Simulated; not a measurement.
A plane-wave DFT run (scalar-relativistic PAW potentials unless the input names others): input and command.

```yaml
crystal:
  lattice:
    - [4.1958927124, 1.5e-09, -0.0001493044]
    - [-2.0979463549, 3.6337496812, 0.0001493044]
    - [2.0978321239, -1.2111839414, 3.2865843386]
  atoms:
    - { symbol: Ge, position: [0.0019846793, -0.0019846793, -0.0058825857] }
    - { symbol: Ge, position: [0.7480153207, 0.2519846793, 0.7558825857] }
basis:
  ecutwfc: 420
  xc_grid: 1
kpoints:
  mp_grid: { grid: [9, 9, 11] }
hamiltonian:
  xc: pbe
scf:
  occupations: { method: gaussian, width: 0.1 }
  initial_density: { chi_scale: 0.0 }
output:
  forces: true
  eigenvalues: true
  stress: true
```

```bash
dft run input.yaml --threads 2 --pin off --max-ram 5120MiB --backend cpu --events-out ev --progress --plain --runs-dir out
```

Abridged log:
```
Pseudopotentials: kind: paw
Pseudopotential: Ge, paw, valence charge 14, recommended cutoff 420 eV (normal)
Functional definition: PBE
Crystal: 2 atoms, lattice volume = 50.111 Å³
Basis set: ecut = 420 eV, 959 PW (Γ)
Bands: 18, of which v1, the nominal top of the filled ones, is band 14 counted from 1 (13 counted from 0)
Symmetry: 4 space group operations
Space group: C2/m (ITA 12), of the structure as read, at distance tolerance 3.7e-5 Å
k-points: 250 of 891
Initial density: superposition of atomic densities (chi_scale 0, normalization cell)
Initial wavefunctions: pseudopotential atomic-orbital guess
Functional: x = pbe(κ = 0.804, μ = 0.21951497), c = pbe(β = 0.06672455)
SCF iter   1: F=—  HF=-8589.962394 eV  |F-HF|=—  |Δ(HF+E_count)|=         —  Δρ=2.98e-2  dr2=3.84e-1  ethr=3.10e-3  ⟨swp⟩=5.7  Hψ=20854  notcnv=0
SCF iter   2: F=—  HF=-8589.949243 eV  |F-HF|=—  |Δ(HF+E_count)|=   1.32e-2  Δρ=1.98e-2  dr2=1.97e-1  ethr=1.37e-3  ⟨swp⟩=1.0  Hψ=6500  notcnv=0
SCF iter   3: F=—  HF=-8589.927062 eV  |F-HF|=—  |Δ(HF+E_count)|=   2.22e-2  Δρ=3.77e-3  dr2=1.18e-2  ethr=7.02e-4  ⟨swp⟩=2.0  Hψ=5492  notcnv=0
SCF iter   4: F=—  HF=-8589.927577 eV  |F-HF|=—  |Δ(HF+E_count)|=   5.15e-4  Δρ=2.46e-3  dr2=4.91e-3  ethr=4.22e-5  ⟨swp⟩=2.0  Hψ=7455  notcnv=0
SCF iter   5: F=—  HF=-8589.930290 eV  |F-HF|=—  |Δ(HF+E_count)|=   2.71e-3  Δρ=5.92e-4  dr2=3.02e-4  ethr=1.75e-5  ⟨swp⟩=3.0  Hψ=8004  notcnv=0
SCF iter   6: F=—  HF=-8589.930778 eV  |F-HF|=—  |Δ(HF+E_count)|=   4.87e-4  Δρ=1.11e-4  dr2=7.05e-6  ethr=1.08e-6  ⟨swp⟩=3.0  Hψ=7995  notcnv=0
SCF iter   7: F=—  HF=-8589.930813 eV  |F-HF|=—  |Δ(HF+E_count)|=   3.47e-5  Δρ=1.82e-5  dr2=2.24e-7  ethr=2.52e-8  ⟨swp⟩=2.0  Hψ=5505  notcnv=0
SCF iter   8: F=-8589.930813 eV  HF=-8589.930813 eV  |F-HF|=3.10e-8  |Δ(HF+E_count)|=   6.61e-7  Δρ=5.85e-6  dr2=3.04e-8  ethr=3.57e-10  ⟨swp⟩=5.6  Hψ=17942  notcnv=0
SCF 1 converged in 8 iterations: F = -8589.930813 eV  dr2 = 3.04e-8
SCF converged after 8 iterations
Free energy (F): -8589.930813 eV
Harris-Foulkes:  -8589.930813 eV  (|F-HF|=3.10e-8)
Internal energy: -8589.930034 eV  (E = F + TS)
E sigma→0 (E₀):  -8589.930424 eV
Entropy (-TS):   -0.000779 eV (-0.390 meV/atom)
Fermi energy:    7.205501 eV
--- Forces (eV/Å), atoms counted from 1 ---
  atom   1  Ge     0.00049887    -0.00028802     0.00243011
  atom   2  Ge    -0.00049887     0.00028802    -0.00243011
--- Stress (GPa, compression-positive) ---
       -3.621968       0.000990      -0.001317
        0.000990      -3.620825       0.000760
       -0.001317       0.000760       0.020907
  P = ⅓ Tr σ = -2.4073 GPa (-24.073 kbar)
```

Apart from outputs and empty bands, the input differs from a reference run on usual settings in basis.xc_grid: not typed → 1; scf.initial_density.chi_scale: not typed → 0.0. The reference, at the same geometry (not necessarily relaxed), gave pressure -2.41 GPa, largest force 0.002 eV/Å, no gap on the mesh. This run converged in 8 SCF iterations (reference: 8) with an energy at zero smearing 0.01 meV/atom above the reference's, pressure -2.41 GPa, largest force 0.002 eV/Å, no gap on the mesh.

The run took 8.4 s on 2 threads of AMD EPYC 7R43 64-Core Processor (Zen 3), on a shared host, peak memory 0.46 GiB.